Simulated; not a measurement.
# CO on a GaAs(110) slab cut from the F-43m phase: a line through an energy map, part 2 of 2

One line of a two-coordinate grid on CO on a GaAs(110) slab cut from the F-43m phase (6 atoms of substrate and one adsorbate in a 1 × 1 cell): position of O7 along the second surface vector, from above As6 is varied, at position of O7 along the first surface vector, from above As6 = 0.167.

DFT PBE+D3(BJ), scalar-relativistic, plane waves, PAW.

### 9 Grid point (1/6, 4/6) of the map's two axes

File input.yaml:

```yaml
crystal:
  lattice:
    - [4.0137031111, 0.0, 0.0]
    - [0.0, 5.6762333751, 0.0]
    - [0.0, 0.0, 23.3352699083]
  atoms:
    - { symbol: Ga, position: [0.5, 0.5, 0.1714143447] }
    - { symbol: As, position: [0.0, 0.25, 0.1714143447] }
    - { symbol: Ga, position: [0.0, 0.0653835255, 0.2680035048] }
    - { symbol: As, position: [0.5, 0.8102208698, 0.2504948966] }
    - { symbol: Ga, position: [0.5, 0.4894639609, 0.3228546357] }
    - { symbol: As, position: [0.0, 0.2887573198, 0.3593388866] }
    - { symbol: O, position: [0.1666666667, 0.9554239865, 0.4964703624] }
    - { symbol: C, position: [0.1666666667, 0.9554239865, 0.5457519865] }
basis:
  ecutwfc: 420
kpoints:
  mp_grid: { grid: [7, 5, 1] }
hamiltonian:
  xc: pbe
  pseudopotentials: { kind: paw, paw: { folder: soft_1 } }
  dispersion: d3bj
scf:
  occupations: { method: gaussian, width: 0.05 }
output:
  forces: true
  eigenvalues: true
efield:
  axis: 3
  dipole_correction: true
  ramp_width: 0.04
```

Started as:

```console
$ dft run input.yaml --threads 2 --pin off --max-ram 6144MiB --backend cpu --events-out ev --progress --plain --runs-dir out
```

The log of the run, cut to the lines that bear on the results:

```text
[...]
SCF converged after 11 iterations
Free energy (F): -26735.407978 eV
[...]
E sigma→0 (E₀):  -26735.407978 eV
Fermi energy:    -1.018948 eV
Dipole field:    D = -0.021881 V/Å  (p = -0.064287 e·Å, saw-weighted, corrected)
Work function:   Φ+ = 4.9415 eV   Φ− = 4.4309 eV
Levels:          The Fermi level and band energies are counted from a zero that moves with the ramp; work functions are not
[...]
--- Forces (eV/Å), atoms counted from 1 ---
  atom   1  Ga     0.00000782    -0.32163325     1.04128755
  atom   2  As     0.00008808     0.33120379    -1.04563709
  atom   3  Ga    -0.00043686    -0.00575217     0.01200723
  atom   4  As    -0.00108239     0.00356513    -0.00453726
  atom   5  Ga     0.00183845     0.00226529     0.00660470
  atom   6  As    -0.00853016     0.00868469     0.00397819
  atom   7  O      0.01105694    -0.02713104     1.53037899
  atom   8  C     -0.00294188     0.00879961    -1.54405336
[...]
--- Band table (eV; the first three rows and the last of 18) ---
[...]
```

Run time: 24 s. Hardware: 2 threads of Intel Xeon Platinum 8488C (Sapphire Rapids), shared host; peak memory 0.99 GiB.

Read from this run: gap on the mesh 0.41 eV (a mesh can miss band crossings, so it may be none); dipole along +c -0.064 e·Å per cell.

### 10 Point (1/6, 5/6) of the map's two axes

input.yaml: that of step 9 with these lines changed.

```diff
@@ -12,4 +12,4 @@
     - { symbol: As, position: [0.0, 0.2887573198, 0.3593388866] }
-    - { symbol: O, position: [0.1666666667, 0.9554239865, 0.4964703624] }
-    - { symbol: C, position: [0.1666666667, 0.9554239865, 0.5457519865] }
+    - { symbol: O, position: [0.1666666667, 1.1220906532, 0.4964703624] }
+    - { symbol: C, position: [0.1666666667, 1.1220906532, 0.5457519865] }
 basis:
```

Started as:

```console
$ dft run input.yaml --threads 2 --pin off --max-ram 6144MiB --backend cpu --events-out ev --progress --plain --runs-dir out
```

The log of the run, cut to the lines that bear on the results:

```text
Warning: RAYON_NUM_THREADS=2 ignored (pool sized by the plan → 2); use --threads N
[...]
Pseudopotentials: kind: paw
Pseudopotential: Ga, paw, valence charge 13, recommended cutoff 420 eV (normal), <dir>
Pseudopotential: As, paw, valence charge 15, recommended cutoff 420 eV (normal), <dir>
Pseudopotential: O, paw, valence charge 6, recommended cutoff 420 eV (normal), <dir>
Pseudopotential: C, paw, valence charge 4, recommended cutoff 420 eV (normal), <dir>
Functional definition: PBE
[...]
Crystal: 8 atoms, lattice volume = 531.641 Å³
Basis set: ecut = 420 eV, 10439 PW (Γ), exchange–correlation on 54×80×320 points (8 copies of the dense FFT grid, shifted against one another)
Bands: 57, of which v1, the nominal top of the filled ones, is band 47 counted from 1 (46 counted from 0)
Symmetry: 1 space group operations
Space group: P1 (ITA 1), of the structure as read, at distance tolerance 8.1e-5 Å
[...]
SCF converged after 11 iterations
Free energy (F): -26735.382176 eV
[...]
E sigma→0 (E₀):  -26735.382176 eV
Fermi energy:    -0.984559 eV
Dipole field:    D = -0.018492 V/Å  (p = -0.054330 e·Å, saw-weighted, corrected)
Work function:   Φ+ = 4.8680 eV   Φ− = 4.4365 eV
Levels:          The Fermi level and band energies are counted from a zero that moves with the ramp; work functions are not
[...]
--- Forces (eV/Å), atoms counted from 1 ---
  atom   1  Ga    -0.00004108    -0.32595509     1.03906710
  atom   2  As     0.00049213     0.33391731    -1.05053933
  atom   3  Ga    -0.00220726     0.00280838     0.00556284
  atom   4  As    -0.00265711     0.00650976    -0.00162893
  atom   5  Ga     0.00627878    -0.00582383    -0.00947410
  atom   6  As    -0.03265029     0.02013006    -0.05970043
  atom   7  O      0.03902226    -0.04097034     1.60606928
  atom   8  C     -0.00823767     0.00937651    -1.52932407
[...]
--- Band table (eV; the first three rows and the last of 18) ---
[...]
```

It took 27 s on 2 threads of Intel Xeon Platinum 8488C (Sapphire Rapids), shared host; peak memory 1 GiB.

From the log: gap on the mesh 0.41 eV (a mesh can miss band crossings, so it may be none); dipole along +c -0.054 e·Å per cell.

### 11 Results

This closing draws on all 2 parts.

```
position of O7 along the second surface vector, from above As6  step  energy (meV)  slope (meV per unit fraction)  dipole moment (e·Å)
                                                         0.000     3          50.4                            −53               −0.045
                                                         0.167     4          23.9                           −195               −0.050
                                                         0.333     5           1.8                            −60               −0.059
                                                         0.500     6           0.0                             26               −0.065
                                                         0.667     9           9.9                            104               −0.064
                                                         0.833    10          35.7                            179               −0.054
```

Energies count from the lowest point of the line. Slopes come from the forces (and the stress, where the cell changes), not from differences of energies.

```csv
run,outcome
"step 7, run with method left out, width left out (against step 6)",refused
```

In words: Along the line the energy is lowest at 0.500. Energies and slopes round the minimum, fitted together, put the minimum at 0.4325, with a curvature of about 440 meV per (unit fraction)². The highest point computed, at 0.000, lies 50.4 meV above the lowest. This is one cut through a surface in two coordinates; the map's lowest point lies off it. The host is rigid and the atom is kept to this plane, so wells and barriers of the map are not those of diffusion.
